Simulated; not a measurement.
The system is HgS.

```xyz
2
Lattice="0.0000 2.9259 2.9259 2.9259 0.0000 2.9259 2.9259 2.9259 0.0000" Properties=species:S:1:pos:R:3 pbc="T T T"
Hg    0.0000    0.0000    0.0000
S     4.3888    4.3888    4.3888
```

Measurements of this composition are mostly on another form, of space group No. 152.

```yaml
Program: an electronic-structure code
Task: relaxation of cell and atoms
Functional: revPBE
Dispersion: D4
Potentials_or_basis: built-in PAW
Cutoff: "420 eV (not typed: the program's choice for these potentials)"
k_mesh: 8 × 8 × 8
Occupations: fermi-dirac, width 0.05 eV
Spin: no spin polarisation
```

At the start: volume 25.05 Å³/atom.

How do energy, volume and symmetry change on relaxing?

It ends after 3 steps and the volume is 25.78 Å³/atom (+2.9 %); space group F-43m (No. 216, to 0.05 Å).

Step by step:
| step | energy change (eV) | largest force (eV/Å) | volume (Å³) |
| --- | --- | --- | --- |
| 1 | 0.0000 | 0.0000 | 50.09 |
| 2 | -0.0078 | 0.0000 | 51.56 |
| 3 | -0.0080 | 0.0000 | 51.56 |

Final structure:
```
CELL_PARAMETERS angstrom
0.00000 2.95421 2.95421
2.95421 0.00000 2.95421
2.95421 2.95421 0.00000
ATOMIC_POSITIONS crystal
Hg 0.00000 0.00000 0.00000
S 0.75000 0.75000 0.75000
```

Caveat: the plane-wave basis is chosen anew once the cell has moved, so the energies of steps on either side of that aren't comparable; pairwise dispersion overbinds metals, which lowers pressure and volume; the PAW data sets come from PBE, with cores solved anew for the run's functional, which leaves a small shift of forces and pressure.

The revPBE+D4 cell relaxation behind this (2 atoms in its input) needed 4.4 s of wall time on 2 threads of Arm Neoverse V1, with a peak memory of 0.34 GiB. The command was `dft run input.yaml --threads 2 --pin off --max-ram 5120MiB --backend cpu --events-out ev --progress --plain --runs-dir out`. The host was shared with other jobs. The program was a development build.
